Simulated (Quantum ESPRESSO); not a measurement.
**MnSe: Wannier functions under several settings**

```xyz
2
Lattice="0.0000 2.9100 2.9100 2.9100 0.0000 2.9100 2.9100 2.9100 0.0000" Properties=species:S:1:pos:R:3 pbc="T T T"
Se    4.3650    4.3650    4.3650
Mn    0.0000    0.0000    0.0000
```

All runs used Quantum ESPRESSO 7.5; potentials PseudoDojo 0.4.1 SR LDA standard; k mesh 6 × 6 × 6; given cell; collinear spin, ferromagnetic start; cutoff 1306 eV; occupations fermi-dirac, width 0.05 eV.

```tsv
level	start	Wannier mesh	spread a function (Å²)	RMS miss of the bands (meV)
LDA	atomic projections with disentanglement	4 × 4 × 4	?	?
LDA	atomic projections with disentanglement, not minimised	4 × 4 × 4	1.46	10
LDA	SCDM with an erfc weight	4 × 4 × 4	2.06	29
```

What stands in the row left open?

Spread a function 1.04 Å²; RMS miss of the bands 8 meV.

Caveats: a cell with one magnetic atom can't hold antiferromagnetic order, which such compounds often take; the Wannier minimisation didn't converge (some runs).

For the row left open. Caveat: the k mesh is coarse; the Wannier minimisation didn't converge; a cell with one magnetic atom can't hold antiferromagnetic order, which such compounds often take.

Run times: 3 timed runs behind this (inputs of 2 atoms) needed 6.9 to 7.5 min of wall time each, on one thread of Intel Xeon 6975P-C (Granite Rapids). The hosts were shared with other jobs.
